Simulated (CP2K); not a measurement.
Runs of CP2K 2026.2 on ThTe. The structure is cubic, space group Pm-3m (No. 221). The conventional cell has a = 3.838 Å, b = 3.838 Å, c = 3.838 Å, α = 90.00°, β = 90.00°, γ = 90.00°. Around Th (site symmetry m-3m) lie 8 Te at 3.32 Å. Te (site symmetry m-3m) has 8 Th at 3.32 Å as nearest neighbours. 

| level | cutoff of the non-local correlation (Ry) | gap on the mesh (eV) | pressure (GPa) |
| --- | --- | --- | --- |
| RPBE | - | none | 2.7 |
| TPSS | - | none | 2.4 |
| WC | - | none | -0.5 |
| LDA | - | none | (a) |
| PBEsol | - | none | -1.0 |
| optB88-vdW | 300 | none | (b) |
| PBE | - | none | 1.6 |

Alike in all rows: task single point; potentials or basis GTH_POTENTIALS Th GTH-PBE-q12; POTENTIAL_UZH Te GTH-PBE-q6; DZVP-MOLOPT-SR-GTH, DZVP-MOLOPT-PBE-GTH basis; no spin polarisation; cell as given; k mesh 7 × 7 × 7; smearing fermi-dirac 0.05 eV.

Question: Estimate the missing entries.

Answer: (a) -1.5; (b) 3.4.

Caveats: spin-orbit coupling is left out, which moves the levels of the heavy elements; the basis of atomic orbitals isn't converged, which shifts pressures, moduli and gaps; the potentials were made for another functional, which shifts forces and pressure (some runs).

A k mesh can miss the band edges, and the runs leave out spin-orbit coupling on Te, Th.

A gap of «none» marks a metal or a gap under the smearing width.

Wall time of the runs with 2 atoms in the input: LDA single point, 74 s; PBE single point, 75 s; WC single point, 76 s; RPBE single point, 76 s; PBEsol single point, 76 s; optB88-vdW single point, 77 s; TPSS single point, 2.5 min. They ran on 4 threads of Arm Neoverse N1. Launch command: `OMP_NUM_THREADS=4 cp2k.psmp -i thte_scf.inp -o thte_scf.out`. Each time covers all that its run computed. The hosts were shared with other jobs.
